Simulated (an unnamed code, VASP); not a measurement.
**BeTe: VASP beside the unnamed code**

```
Be Te
1.0
     0.00000    2.79170    2.79170
     2.79170    0.00000    2.79170
     2.79170    2.79170    0.00000
Be Te
1 1
Direct
  0.00000 0.00000 0.00000
  0.75000 0.75000 0.75000
```

The cell comes from a database or a generator and needn't be the stable form of this composition.

Alike in both runs: functional PBE; dispersion D3(BJ); k mesh 8 × 8 × 8; occupations gaussian, width 0.02 eV; no spin polarisation.

The unnamed code relaxed the structure, and its values are those at the end. VASP's run is a single point on that final structure, the one shown.

|  | VASP | unnamed code |
| --- | --- | --- |
| version | VASP 6.6.1 | unnamed code |
| potentials or method | VASP PAW PBE potentials, release 64 (Be, Te) | scalar-relativistic, plane waves, PAW |
| plane-wave cutoff (eV) | 520 | 420 |
| valence electrons in the cell | 8 | 18 |

|  | VASP | unnamed code | unnamed code less VASP |
| --- | --- | --- | --- |
| gap on the k mesh at the Fermi level (eV) | 1.91 | 1.92 | +0.015 |
| least direct gap on the mesh (eV) | 3.59 | 3.61 | +0.020 |
| pressure (GPa) | 0.1 | -0.1 | -0.16 |

With one functional, cell and mesh, what is left measures potentials, basis and numerics. The two sets of potentials don't hold the same shells in valence.

Caveats: spin-orbit coupling is left out, which moves the levels of the heavy elements. A k mesh can miss the band edges. Expect the measured gap to be larger: semilocal functionals such as PBE lack the derivative discontinuity.
